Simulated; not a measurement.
Telling polymorphs of La₂Ti₂O₇ apart by ⁴⁷Ti

Level of theory: DFT, r2SCAN, plane waves and PAW, scalar-relativistic, 500 eV cutoff. Q(⁴⁷Ti) = 302.0 mb, I = 5/2. The cells come from the COD and the Materials Project (computed, not necessarily observed phases), with the atoms as given or relaxed (PBE, cell held). Calculated pressures reach 3 GPa in size and forces 0.3 eV/Å in them. Spin–orbit coupling is left out, which moves gradients at and beside heavy atoms (La) by some per cent and at some sites by far more.

Task: Rank the structures by their largest ⁴⁷Ti |C_Q|, smallest first.
A. Fd-3m, 22 atoms in the cell run; Ti site: 6 O at 2.01 Å
B. Cmc2_1, 22 atoms in the cell run; Ti sites: (1) 6 O at 1.80–2.26 Å. (2) 6 O at 1.80–2.25 Å.
C. P2_1, 44 atoms in the cell run; Ti sites: (1) 6 O at 1.81–2.24 Å. (2) 6 O at 1.81–2.27 Å. (3) 6 O at 1.83–2.25 Å. (4) 6 O at 1.78–2.29 Å.

Result: A (15.2 MHz), B (23.9 MHz), C (33.9 MHz).

Cost: 3 timed runs behind this (inputs of 22 to 44 atoms) needed 62 s to 6.2 min of wall time each, on 1 to 4 threads of Arm Neoverse V2 or Intel Xeon Platinum 8259CL (Skylake/Cascade Lake). The hosts were shared, and the program was a development build.
